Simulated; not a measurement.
## Which metal conducts best in a thin wire?

Plane-wave DFT, PBEsol, scalar-relativistic PAW potentials, cutoff 420 eV, no spin-orbit coupling; no spin polarisation. Relaxed crystals; Boltzmann transport at 300 K with one relaxation time τ for all states, on bands interpolated from the mesh shown (Fermi–Dirac smearing 0.15 eV in the self-consistent run).

```tsv
metal	k mesh	σ/τ xx, yy, zz (10²⁰ Ω⁻¹ m⁻¹ s⁻¹)	N(E_F) (states eV⁻¹ nm⁻³, both spins)
AlRu (Pm-3m)	14×14×14	12.64, 12.64, 12.64	60.3
W₃N₄ (Pm-3m)	8×8×8	14.01, 14.01, 14.01	45.7
Rh (Fm-3m)	20×20×20	21.24, 21.24, 21.24	91.7
TaRu (P4/mmm)	14×14×12	9.74, 9.74, 10.86	62.1
Cu (Fm-3m)	20×20×20	16.84, 16.84, 16.84	26.4
P (Pm-3m)	20×20×20	30.94, 30.94, 30.94	21.7
```

Get the Fermi velocity and ρλ of each, along its best-conducting axis, without knowing τ.

The trace of σ/τ is e²N(E_F)⟨v²⟩, which gives the root mean square velocity. With ρ = 1/((σ/τ)τ) and λ = vτ the time drops out: ρλ = v/(σ/τ).
| metal | v (10⁵ m/s) | ρλ (10⁻¹⁶ Ω m²) |
| --- | --- | --- |
| Rh (Fm-3m) | 6.59 | 3.1 |
| AlRu (Pm-3m) | 6.26 | 5.0 |
| TaRu (P4/mmm) | 5.52 | 5.1 |
| P (Pm-3m) | 16.34 | 5.3 |
| W₃N₄ (Pm-3m) | 7.58 | 5.4 |
| Cu (Fm-3m) | 10.93 | 6.5 |

ρλ measures the inverse of the Fermi surface's area in k space (1/(ρλ) = e²S_F/(12π³ħ) for an isotropic metal), not the velocity: slow d electrons on a large surface can match fast s electrons. Copper's value in the literature is about 6.7×10⁻¹⁶ Ω m².

How much resistivity do surfaces and grain boundaries add in a square wire 10 nm wide, with diffuse surfaces, grains as wide as the wire and a reflection coefficient of 0.3?

In the common approximations to Fuchs–Sondheimer and Mayadas–Shatzkes, Δρ = ρλ [3(1 − p)/(4d) + 3R/(2D(1 − R))], with specularity p = 0, R = 0.3, and width d and grain size D both 10 nm, so Δρ = ρλ × 1.39×10⁸ m⁻¹: Rh (Fm-3m) 4.3 μΩ cm, AlRu (Pm-3m) 6.9 μΩ cm, TaRu (P4/mmm) 7.1 μΩ cm, P (Pm-3m) 7.4 μΩ cm, W₃N₄ (Pm-3m) 7.5 μΩ cm, Cu (Fm-3m) 9.0 μΩ cm. The rise is smallest in Rh (Fm-3m). The wire's resistivity is this plus the bulk value, which needs phonon and disorder scattering and wasn't computed, so a small ρλ is needed but not enough: a wire metal must also be stable, stay ordered and resist electromigration and oxidation. One τ for all states gives, as a rule, a lower ρλ than one λ would, by some tens of per cent where velocities vary over the Fermi surface, which flatters d metals against copper, and the values hang on the mesh.

Spin-orbit coupling, left out, matters for the members with heavy elements.

Cost: about 17 core-minutes for the runs cited, on Intel Xeon Platinum 8259CL (Skylake/Cascade Lake), Arm Neoverse V2, AMD EPYC 7R43 (Zen 3) and other processors (shared hosts).